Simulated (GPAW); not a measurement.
# SnS (Fm-3m) in GPAW: settings compared

One crystal, SnS, is run at these levels: PBE, PBE+D3(BJ), PBEsol, LDA; tasks: single point, relaxation of cell and atoms.

All numbers are computed with GPAW 26.7.0; they aren't measurements. Logs are shortened: lines on timing, memory, paths and dates and some standing lists are left out, and cuts for length are marked. The log counts tension as positive stress, the text compression.

## 1. The crystal as given

The structure is cubic, space group Fm-3m (No. 225). Conventional cell: a = 5.800 Å, b = 5.800 Å, c = 5.800 Å, α = 90.00°, β = 90.00°, γ = 90.00°. Around Sn (site symmetry m-3m) lie 6 S at 2.90 Å. S (site symmetry m-3m) has 6 Sn at 2.90 Å as nearest neighbours.

Measurements of this composition are mostly on another form, of space group No. 62.

## 2. Single point, PBE

Contents of run.py:

```python
from ase.dft.bandgap import bandgap
from ase.io import read, write
from ase.units import GPa
from gpaw import GPAW, PW

atoms = read('SnS.xyz')

calc = GPAW(mode=PW(600),
            xc='PBE',
            kpts={'size': (8, 8, 8), 'gamma': True},
            occupations={'name': 'methfessel-paxton', 'order': 0, 'width': 0.02},
            nbands=19,
            convergence={'density': 1e-05, 'energy': 1e-05},
            maxiter=150,
            txt='gpaw.txt')
atoms.calc = calc
energy = atoms.get_potential_energy()
forces = atoms.get_forces()
stress = atoms.get_stress()
calc.write('gs.gpw')
write('result.traj', atoms)
print(f'Energy: {energy:.6f} eV')
print('Forces (eV/A):')
print(forces.round(4))
print('Stress (GPa):', (stress / GPa).round(3))
print('Fermi level:', round(calc.get_fermi_level(), 4), 'eV')
print(f'Gap: {bandgap(calc)[0]:.4f} eV, direct: {bandgap(calc, direct=True)[0]:.4f} eV')
```

Contents of SnS.xyz:

```xyz
2
Lattice="0.0000000000 2.9000000000 2.9000000000 2.9000000000 0.0000000000 2.9000000000 2.9000000000 2.9000000000 0.0000000000" Properties=species:S:1:pos:R:3 pbc="T T T"
Sn     2.9000000000      2.9000000000      2.9000000000
S      0.0000000000      0.0000000000      0.0000000000
```

Potentials or basis: GPAW PAW data sets (gpaw-data 1.2.1), pw.

The run is started by

```sh
OMP_NUM_THREADS=1 python run.py
```

gpaw.txt:

```text
__  _  _
 | _ |_)|_||  |
 |__||  | ||/\| - 26.7.0

Input parameters:
  mode=PW(ecut=600.0),
  convergence={'density': 1e-05, 'energy': 1e-05},
  kpts=MonkhorstPack(size=(8, 8, 8), gamma=True),
  maxiter=150,
  nbands=19,
  occupations=Occupations(name='methfessel-paxton', order=0, width=0.02),
  xc=XC(name='PBE')

Diagonalizing LCAO Hamiltonian
Converting LCAO to pw mode

                Sn

       S

Atoms  # Å, Bohr magnetons
|   | symbol |        x |        y |        z |    initial magnetic moments |
|---|--------|----------|----------|----------|-----------------------------|
| 0 |     Sn | 2.900000 | 2.900000 | 2.900000 | ( 0.0000,  0.0000,  0.0000) |
| 1 |      S | 0.000000 | 0.000000 | 0.000000 | ( 0.0000,  0.0000,  0.0000) |

Unit cell  # Å
| periodic |        x |        y |        z |  lengths |    angles |
|----------|----------|----------|----------|----------|-----------|
|      yes | 0.000000 | 2.900000 | 2.900000 | 4.101219 | 60.000000 |
|      yes | 2.900000 | 0.000000 | 2.900000 | 4.101219 | 60.000000 |
|      yes | 2.900000 | 2.900000 | 0.000000 | 4.101219 | 60.000000 |

Number of symmetries: 48
Symmetry operations  # r_c * U_cc + t_c -> r_c
|    | kind |            matrix            |
|----|------|------------------------------|
|  0 |  σ   |  1, 0, 0,  1, 0,-1,  1,-1, 0 |
|  1 |  C2  |  1, 0, 0,  1,-1, 0,  1, 0,-1 |
|  2 |  E   |  1, 0, 0,  0, 1, 0,  0, 0, 1 |
|  3 |  σ   |  1, 0, 0,  0, 0, 1,  0, 1, 0 |
|  4 |  C4  |  1, 0,-1,  1, 0, 0,  1,-1, 0 |
|  5 |  S6  |  1, 0,-1,  1,-1, 0,  1, 0, 0 |
|  6 |  σ   |  1, 0,-1,  0, 1,-1,  0, 0,-1 |
|  7 |  C3  |  1, 0,-1,  0, 0,-1,  0, 1,-1 |
|  8 |  S6  |  1,-1, 0,  1, 0, 0,  1, 0,-1 |
|  9 |  C4  |  1,-1, 0,  1, 0,-1,  1, 0, 0 |
| 10 |  C3  |  1,-1, 0,  0,-1, 1,  0,-1, 0 |
| 11 |  σ   |  1,-1, 0,  0,-1, 0,  0,-1, 1 |
| 12 |  σ   |  0, 1, 0,  1, 0, 0,  0, 0, 1 |
| 13 |  C4  |  0, 1, 0,  0, 1,-1, -1, 1, 0 |
| 14 |  C3  |  0, 1, 0,  0, 0, 1,  1, 0, 0 |
| 15 |  S6  |  0, 1, 0, -1, 1, 0,  0, 1,-1 |
| 16 |  C2  |  0, 1,-1,  1, 0,-1,  0, 0,-1 |
| 17 |  σ   |  0, 1,-1,  0, 1, 0, -1, 1, 0 |
| 18 |  S4  |  0, 1,-1,  0, 0,-1,  1, 0,-1 |
| 19 |  C4  |  0, 1,-1, -1, 1, 0,  0, 1, 0 |
| 20 |  C3  |  0, 0, 1,  1, 0, 0,  0, 1, 0 |
| 21 |  σ   |  0, 0, 1,  0, 1, 0,  1, 0, 0 |
| 22 |  S6  |  0, 0, 1,  0,-1, 1, -1, 0, 1 |
| 23 |  C4  |  0, 0, 1, -1, 0, 1,  0,-1, 1 |
| 24 |  S4  |  0, 0,-1,  1, 0,-1,  0, 1,-1 |
| 25 |  C3  |  0, 0,-1,  0, 1,-1,  1, 0,-1 |
| 26 |  C2  |  0, 0,-1,  0,-1, 0, -1, 0, 0 |
| 27 |  S6  |  0, 0,-1, -1, 0, 0,  0,-1, 0 |
| 28 |  S4  |  0,-1, 1,  1,-1, 0,  0,-1, 0 |
| 29 |  C4  |  0,-1, 1,  0, 0, 1, -1, 0, 1 |
| 30 |  C2  |  0,-1, 1,  0,-1, 0,  1,-1, 0 |
| 31 |  σ   |  0,-1, 1, -1, 0, 1,  0, 0, 1 |
| 32 |  C3  |  0,-1, 0,  1,-1, 0,  0,-1, 1 |
| 33 |  S6  |  0,-1, 0,  0, 0,-1, -1, 0, 0 |
| 34 |  S4  |  0,-1, 0,  0,-1, 1,  1,-1, 0 |
| 35 |  C2  |  0,-1, 0, -1, 0, 0,  0, 0,-1 |
| 36 |  C2  | -1, 1, 0,  0, 1, 0,  0, 1,-1 |
| 37 |  S6  | -1, 1, 0,  0, 1,-1,  0, 1, 0 |
| 38 |  S4  | -1, 1, 0, -1, 0, 1, -1, 0, 0 |
| 39 |  C3  | -1, 1, 0, -1, 0, 0, -1, 0, 1 |
| 40 |  S6  | -1, 0, 1,  0, 0, 1,  0,-1, 1 |
| 41 |  C2  | -1, 0, 1,  0,-1, 1,  0, 0, 1 |
| 42 |  C3  | -1, 0, 1, -1, 1, 0, -1, 0, 0 |
| 43 |  S4  | -1, 0, 1, -1, 0, 0, -1, 1, 0 |
| 44 |  C2  | -1, 0, 0,  0, 0,-1,  0,-1, 0 |
| 45 |  i   | -1, 0, 0,  0,-1, 0,  0, 0,-1 |
| 46 |  σ   | -1, 0, 0, -1, 1, 0, -1, 0, 1 |
| 47 |  C2  | -1, 0, 0, -1, 0, 1, -1, 1, 0 |

BZ-sampling:
  Number of BZ points: 512
  Number of IBZ points: 29

  Monkhorst-Pack size: [8, 8, 8]
  Monkhorst-Pack shift: [0.0625, 0.0625, 0.0625]

K-points  # in reciprocal-cell coordinates
|     |                                coordinates |     weight |
|-----|--------------------------------------------|------------|
|   0 | (  0.00000000,   0.00000000,   0.00000000) | 0.00195312 |
|   1 | (  0.12500000,   0.12500000,   0.00000000) | 0.01171875 |
|   2 | (  0.12500000,   0.12500000,   0.12500000) | 0.01562500 |
|   3 | (  0.25000000,   0.12500000,   0.12500000) | 0.02343750 |
|   4 | (  0.25000000,   0.25000000,   0.00000000) | 0.01171875 |
|   5 | (  0.25000000,   0.25000000,   0.12500000) | 0.04687500 |
|   6 | (  0.25000000,   0.25000000,   0.25000000) | 0.01562500 |
|   7 | (  0.37500000,   0.25000000,  -0.37500000) | 0.04687500 |
|   8 | (  0.37500000,   0.25000000,   0.12500000) | 0.04687500 |
|   9 | (  0.37500000,   0.25000000,   0.25000000) | 0.04687500 |
| ... |                                            |            |
|  28 | (  0.50000000,   0.50000000,   0.50000000) | 0.00781250 |

Plane wave coefficients: 1660
Cutoff: 600.0 eV

Spin-components: 1 (collinear spins)
Bands:           19
Projectors:      11
Spin-degeneracy: 2
Datatype:        complex128

Parallelization:
  kpt:    1
  domain: 1
  band:   1

Density:
  Valence electrons: 20.0
  Components: 1
  Grid points: [24 24 24]
  Charge: 0.0  # |e|

Potential:
  Grid points: [24 24 24]

species:
  Sn:
    name:    Tin
    Z:       50.0
    valence: 14
    core:    36
    charge:  0.0  # [|e|]
    compensation charges:
      type: gauss
      rc: 0.38  # [Å]
      lmax: 2
    cutoffs:
      filter: 2.23  # [Å]
      core: 2.35  # [Å]
    projectors
    | kind |    occ | energy [eV] | rcut [Å] |
    |------|--------|-------------|----------|
    |   5s |  2.000 |     -10.538 |    1.201 |
    |   5p |  2.000 |      -3.696 |    1.270 |
    |   4d | 10.000 |     -25.845 |    1.185 |
    |    s |        |      16.674 |    1.201 |
    |    p |        |      23.515 |    1.270 |
    |    d |        |       1.367 |    1.185 |

    Using partial waves for Sn as LCAO basis

  S:
    name:    Sulfur
    Z:       16.0
    valence: 6
    core:    10
    charge:  0.0  # [|e|]
    compensation charges:
      type: gauss
      rc: 0.24  # [Å]
      lmax: 2
    cutoffs:
      filter: 1.77  # [Å]
      core: 1.66  # [Å]
    projectors
    | kind |    occ | energy [eV] | rcut [Å] |
    |------|--------|-------------|----------|
    |   3s |  2.000 |     -17.254 |    0.974 |
    |   3p |  4.000 |      -7.008 |    0.979 |
    |    s |        |       9.957 |    0.974 |
    |    p |        |      20.203 |    0.979 |
    |    d |        |       0.000 |    0.900 |

    Using partial waves for S as LCAO basis

Reference energy: -178868.313205  # eV

eigensolver:
  PPCG
  Converge bands: occupied
  niter=2

density mixing:
  MSR1-Mixer
  Pratt-step length: 0.05
  Maximum mixing coefficient: 0.75
  Old densities: 10
  SVD Regularization: 0.005
  Good broyden scale: 1.0
  Trust region scale: 1.0
  Backstep threshold: 4.0
  History deletion threshold: 6.0
  Fourier metric: weight=20.0, sigma=0.015

occupation numbers:
  Methfessel-Paxton:
    width: 0.0200  # eV
    order: 0

poisson solver:
  ecut: 4800.0  # eV

xc functional:
  name: PBE with 2 nearest neighbor stencil

convergence criteria:
- Maximum integral of absolute [dens]ity change: 1e-05 electrons / valence electron
- Maximum [total energy] change in last 3 cyles: 1e-05 eV / valence electron
- Maximum integral of absolute [eigenst]ate change: 4e-08 eV^2 / valence electron
maximum number of iterations: 150

SCF iterations
|iter     | |      energy | eigst |  dens |
|---------|-|-------------|-------|-------|
|iter:   1| |   -9.249704 | -0.12 |       |
|iter:   2| |   -9.179813 | -2.19 | -1.23 |
|iter:   3| |   -8.964886 | -2.02 | -1.28 |
|iter:   4| |   -8.967062 | -4.01 | -1.88 |
|iter:   5| |   -8.967994 | -4.45 | -2.24 |
|iter:   6| |   -8.968010 | -5.95 | -3.25 |
|iter:   7| |   -8.968013c| -6.88 | -3.70 |
|iter:   8| |   -8.968013c| -8.19c| -4.66 |
|iter:   9| |   -8.968013c| -8.40c| -5.27c|

Converged in 9 steps
Energy contributions relative to reference atoms: (reference = -178868.313205)

Energy contributions:
  Kinetic:          11.908072
  Coulomb:         -12.405924
  Zero:              0.091878
  External:          0.000000
  Xc:               -8.562039
  Entropy:          -0.000000
  Spinorbit:         0.000000
  ----------------------------
  Free energy:      -8.968013
  Extrapolated:     -8.968013

dipole moment: (-18.638739, -18.638739, -18.638739)  # |e|*Ang

Fermi level: 6.515
Eigenvalues  # (at kpt = [0.000, 0.000, 0.000])
| band index |      eig [eV] | occ [0-2] |
|------------|---------------|-----------|
|          0 |       -15.266 |     2.000 |
|        ... |               |           |
|          2 |       -15.266 |     2.000 |
|          3 |       -15.261 |     2.000 |
|          4 |       -15.261 |     2.000 |
|          5 |        -7.658 |     2.000 |
|          6 |         1.553 |     2.000 |
|          7 |         3.757 |     2.000 |
[... 9 lines left out ...]
|         17 |        14.483 |     0.000 |
|         18 |        15.087 |     0.000 |

Gap: 0.643 eV
Transition (v -> c):
  (s=0, k=28, n=9, [0.50, 0.50, 0.50]) -> (s=0, k=23, n=10, [0.50, 0.38, 0.38])
Direct/indirect transitions are different
Direct gap: 0.649 eV
Transition at: (s=0, k=28, n=9, [0.50, 0.50, 0.50])

Forces  # eV/Ang
|       x |        y |        z |
|---------|----------|----------|
| 0.00000 |  0.00000 | -0.00000 |  # Sn   0
| 0.00000 | -0.00000 | -0.00000 |  # S    1

Stress tensor  # eV/Ang^3
|         x |         y |         z |
|-----------|-----------|-----------|
| -0.006783 | -0.000000 | -0.000000 |
| -0.000000 | -0.006783 |  0.000000 |
| -0.000000 |  0.000000 | -0.006783 |

# Writing to gs.gpw (mode='')
```

Wall time 18 s (1 thread of Arm Neoverse V1, shared host); peak memory 0.16 GiB.

What came out:

```
Free energy            : -8.9680 eV
Pressure               : 1.1 GPa
Band gap on the k mesh : 0.64 eV, indirect (least direct gap 0.65 eV)
```

Caveat: spin-orbit coupling is left out, which moves the levels of the heavy elements. A k mesh can miss the band edges.

## 3. Relaxation of cell and atoms, PBE+D3(BJ)

Contents of run.py:

```python
from ase import Atoms
from ase.calculators.mixing import SumCalculator
from ase.filters import FrechetCellFilter
from ase.io import write
from ase.optimize import BFGS
from dftd3.ase import DFTD3
from gpaw import GPAW, PW

atoms = Atoms(['Sn', 'S'],
              cell=[[0.0, 2.9, 2.9],
                    [2.9, 0.0, 2.9],
                    [2.9, 2.9, 0.0]],
              scaled_positions=[[0.5, 0.5, 0.5],
                                [0.0, 0.0, 0.0]],
              pbc=True)

calc = GPAW(mode=PW(600),
            xc='PBE',
            kpts={'size': (8, 8, 8), 'gamma': True},
            occupations={'name': 'improved-tetrahedron-method'},
            nbands=19,
            convergence={'density': 1e-05, 'forces': 0.0001},
            maxiter=150,
            txt='gpaw.txt')
atoms.calc = SumCalculator([calc, DFTD3(method='pbe', damping='d3bj')])
opt = BFGS(FrechetCellFilter(atoms), trajectory='relax.traj', logfile='-')
done = opt.run(fmax=0.02, steps=40)
calc.write('gs.gpw')
write('result.traj', atoms)
print('Converged:', done)
print('Cell:', atoms.cell.cellpar().round(4))
print('Volume:', round(atoms.get_volume(), 4))
print(atoms.get_scaled_positions().round(5))
```

Potentials or basis: GPAW PAW data sets (gpaw-data 1.2.1), pw.

The run is started by

```sh
OMP_NUM_THREADS=1 python run.py
```

Wall time 47 s (1 thread of Arm Neoverse V1, shared host); peak memory 0.2 GiB.

Results (log left out):

```
Free energy                            : -9.6427 eV
Relaxed volume                         : 23.89 Å³/atom
Relaxed cell                           : a = 4.073 Å, b = 4.073 Å, c = 4.073 Å, α = 60.00°, β = 60.00°, γ = 60.00°
Space group after relaxing (to 0.05 Å) : Fm-3m (No. 225)
Energy gained by relaxing              : 1.7 meV/atom
Ionic steps                            : 3
Pressure after relaxing                : 0.0 GPa
Band gap on the k mesh                 : 0.66 eV, indirect (least direct gap 0.76 eV)
Dispersion energy per atom             : -0.343 eV
```

The path:
```tsv
step	energy change (eV)	largest force (eV/Å)	pressure (GPa)	volume (Å³)
1	0.0000	0.0000	-1.15	48.78
2	-0.0011	0.0000	-0.95	48.59
3	-0.0033	0.0000	0.02	47.77
```

Final structure:
```
Sn S
1.0
     0.00000    2.87990    2.87990
     2.87990    0.00000    2.87990
     2.87990    2.87990    0.00000
Sn S
1 1
Direct
  0.50000 0.50000 0.50000
  0.00000 0.00000 0.00000
```

Levels at points of the mesh, in eV from the valence-band top:
```csv
k point,band 8,band 9,band 10,band 11,band 12,band 13
"(0.00, 0.00, 0.00)",-2.66,-2.66,-2.66,4.92,4.92,4.92
"(0.50, 0.50, 0.00)",-5.82,-4.08,-4.08,2.95,5.58,5.58
"(0.50, 0.50, 0.50)",-2.44,-2.44,0.00,0.76,1.43,1.43
```

Caveat: the real-space grid changes only in steps as the cell moves; spin-orbit coupling is left out, which moves the levels of the heavy elements.

## 4. Single point, PBEsol

Contents of run.py:

```python
from ase import Atoms
from ase.dft.bandgap import bandgap
from ase.io import write
from ase.units import GPa
from gpaw import GPAW, PW, setup_paths

setup_paths.insert(0, '.')

atoms = Atoms(['Sn', 'S'],
              cell=[[0.0, 2.9, 2.9],
                    [2.9, 0.0, 2.9],
                    [2.9, 2.9, 0.0]],
              scaled_positions=[[0.5, 0.5, 0.5],
                                [0.0, 0.0, 0.0]],
              pbc=True)

calc = GPAW(mode=PW(600),
            xc='PBEsol',
            kpts={'size': (8, 8, 8), 'gamma': True},
            occupations={'name': 'methfessel-paxton', 'order': 0, 'width': 0.1},
            nbands=19,
            convergence={'density': 1e-05, 'energy': 1e-05},
            maxiter=150,
            txt='gpaw.txt')
atoms.calc = calc
energy = atoms.get_potential_energy()
forces = atoms.get_forces()
stress = atoms.get_stress()
calc.write('gs.gpw')
write('result.traj', atoms)
print(f'Energy: {energy:.6f} eV')
print('Forces (eV/A):')
print(forces.round(4))
print('Stress (GPa):', (stress / GPa).round(3))
print('Fermi level:', round(calc.get_fermi_level(), 4), 'eV')
print(f'Gap: {bandgap(calc)[0]:.4f} eV, direct: {bandgap(calc, direct=True)[0]:.4f} eV')
```

Potentials or basis: PAW data sets generated in the run's folder for this functional, pw.

The run is started by

```sh
gpaw-setup -f PBEsol S Sn
OMP_NUM_THREADS=1 python run.py
```

Run time: 19 s. Hardware: 1 thread of Arm Neoverse V1, shared host; peak memory 0.16 GiB.

Results (log left out):

```
Free energy            : -9.6987 eV
Pressure               : -2.0 GPa
Band gap on the k mesh : 0.67 eV, indirect (least direct gap 0.74 eV)
```

Levels at points of the mesh, in eV from the valence-band top:
| k point | band 8 | band 9 | band 10 | band 11 | band 12 | band 13 |
| --- | --- | --- | --- | --- | --- | --- |
| (0.00, 0.00, 0.00) | -2.50 | -2.50 | -2.50 | 4.86 | 4.86 | 4.86 |
| (0.50, 0.50, 0.00) | -5.78 | -3.91 | -3.91 | 2.98 | 5.50 | 5.50 |
| (0.50, 0.50, 0.50) | -2.28 | -2.28 | 0.00 | 0.74 | 1.47 | 1.47 |

Caveat: spin-orbit coupling is left out, which moves the levels of the heavy elements.

## 5. Single point, LDA

run.py: that of step 4 with these lines changed.

```diff
@@ -4,5 +4,3 @@
 from ase.units import GPa
-from gpaw import GPAW, PW, setup_paths
-
-setup_paths.insert(0, '.')
+from gpaw import GPAW, PW
 
@@ -17,5 +15,5 @@
 calc = GPAW(mode=PW(600),
-            xc='PBEsol',
+            xc='LDA',
             kpts={'size': (8, 8, 8), 'gamma': True},
-            occupations={'name': 'methfessel-paxton', 'order': 0, 'width': 0.1},
+            occupations={'name': 'fermi-dirac', 'width': 0.02},
             nbands=19,
```

Potentials or basis: the program's PAW data sets (release 1.2.1) made for this functional, pw.

The run is started by

```sh
OMP_NUM_THREADS=1 python run.py
```

It took 17 s on 1 thread of Arm Neoverse V1, shared host; peak memory 0.16 GiB.

The run converged. Its results:

```
Free energy            : -10.2533 eV
Pressure               : -3.6 GPa
Band gap on the k mesh : 0.66 eV, indirect (least direct gap 0.69 eV)
```

Levels at points of the mesh, in eV from the valence-band top:
| k point | band 7 | band 8 | band 9 | band 10 | band 11 | band 12 | band 13 | band 14 |
| --- | --- | --- | --- | --- | --- | --- | --- | --- |
| (0.00, 0.00, 0.00) | -4.83 | -2.46 | -2.46 | -2.46 | 4.79 | 4.79 | 4.79 | 6.01 |
| (0.50, 0.50, 0.00) | -5.88 | -5.77 | -3.87 | -3.87 | 3.05 | 5.44 | 5.44 | 5.54 |
| (0.50, 0.50, 0.50) | -8.24 | -2.23 | -2.23 | 0.00 | 0.69 | 1.45 | 1.45 | 8.31 |

Caveat: spin-orbit coupling is left out, which moves the levels of the heavy elements. A k mesh can miss the band edges.

## 6. Summary

| task | level | potentials or basis | cell | smearing | optimizer | fmax | max steps | convergence | gap on the mesh (eV) | pressure (GPa) |
| --- | --- | --- | --- | --- | --- | --- | --- | --- | --- | --- |
| single point | PBE | GPAW PAW data sets (gpaw-data 1.2.1), pw | as given | gaussian 0.02 eV | - | - | - | - | 0.64 | 1.1 |
| relaxation of cell and atoms | PBE+D3(BJ) | GPAW PAW data sets (gpaw-data 1.2.1), pw | relaxed | improved-tetrahedron-method | BFGS | 0.02 eV/Å | 40 | density=1e-05 forces=0.0001 | 0.66 | 0.0 |
| single point | PBEsol | PAW data sets generated in the run's folder for this functional, pw | as given | gaussian 0.1 eV | - | - | - | - | 0.67 | -2.0 |
| single point | LDA | the program's PAW data sets (release 1.2.1) made for this functional, pw | as given | fermi-dirac 0.02 eV | - | - | - | - | 0.66 | -3.6 |

Alike in all rows: no spin polarisation; k mesh 8 × 8 × 8; cutoff (eV) 600.

Caveats: spin-orbit coupling is left out, which moves the levels of the heavy elements; the real-space grid changes only in steps as the cell moves (some runs).

Total energies depend on the potentials used, so only differences within one code and one set of settings carry meaning.
